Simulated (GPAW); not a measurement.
# Ti: relaxation of cell and atoms with PBEsol

The system is Ti.

```
Ti
1.0
     2.95000    0.00000    0.00000
    -1.47500    2.55477    0.00000
     0.00000    0.00000    4.68000
Ti
2
Direct
  0.66667 0.33333 0.75000
  0.33333 0.66667 0.25000
```

```
Program             : GPAW 26.7.0
Task                : relaxation of cell and atoms
Functional          : PBEsol
Potentials or basis : PAW data sets generated in the run's folder for this functional
Cutoff              : 600 eV
Basis               : pw
k mesh              : 8 × 8 × 4
Occupations         : fermi-dirac, width 0.05 eV
Spin                : no spin polarisation
Target pressure     : 10 GPa
Maxiter             : 150
Optimizer           : BFGS
Fmax                : 0.02 eV/Å
Max steps           : 60
Target pressure     : 10 GPa
Convergence         : density=1e-05 forces=0.0001
```

The relaxed volume is 15.49 Å³/atom and the relaxed cell is a = 2.829 Å, b = 2.829 Å, c = 4.469 Å, α = 90.00°, β = 90.00°, γ = 120.00°. The space group after relaxing (to 0.05 Å) is P6_3/mmc (No. 194) and the energy change on relaxing (the enthalpy is what falls) is +25.3 meV/atom. The ionic steps are 6. The pressure after relaxing is 10.1 GPa and the band gap on the k mesh is none (metal or under the smearing width).

Stress tensor (GPa, compression positive):
```
10.15  0.00  0.00
 0.00 10.15  0.00
 0.00  0.00  9.92
```

Step by step:
```
step  energy change (eV)  largest force (eV/Å)  pressure (GPa)  volume (Å³)
   1              0.0000                0.0000           -6.41        35.27
   2             -0.0300                0.0000           -2.30        33.93
   3              0.0712                0.0000           11.54        30.70
   4              0.0484                0.0000            9.91        31.01
   5              0.0496                0.0000           10.00        30.99
   6              0.0506                0.0000           10.08        30.98
```

Final structure:
```
CELL_PARAMETERS angstrom
2.82924 0.00000 0.00000
-1.41462 2.45019 0.00000
0.00000 0.00000 4.46861
ATOMIC_POSITIONS crystal
Ti 0.66667 0.33333 0.75000
Ti 0.33333 0.66667 0.25000
```

Levels at points of the mesh, in eV from the Fermi level:
```csv
k point,band 9,band 10,band 11,band 12,band 13,band 14,band 15,band 16
"(0.00, 0.00, 0.00)",-6.44,-3.01,0.79,0.79,0.97,1.12,1.39,1.39
"(0.00, 0.00, 0.50)",-4.43,-4.43,0.07,0.07,0.68,0.68,0.68,0.68
"(0.50, 0.50, 0.00)",-2.56,-2.52,-2.20,-0.52,0.44,0.72,1.34,3.84
"(0.50, 0.50, 0.50)",-2.90,-2.90,-0.99,-0.99,1.64,1.64,1.92,1.92
```

Run time: 3.5 min on 1 thread of Intel(R) Xeon(R) Processor @ 2.50GHz (Skylake/Cascade Lake) (shared host), peak memory 0.23 GiB.

Caveat: the real-space grid changes only in steps as the cell moves.
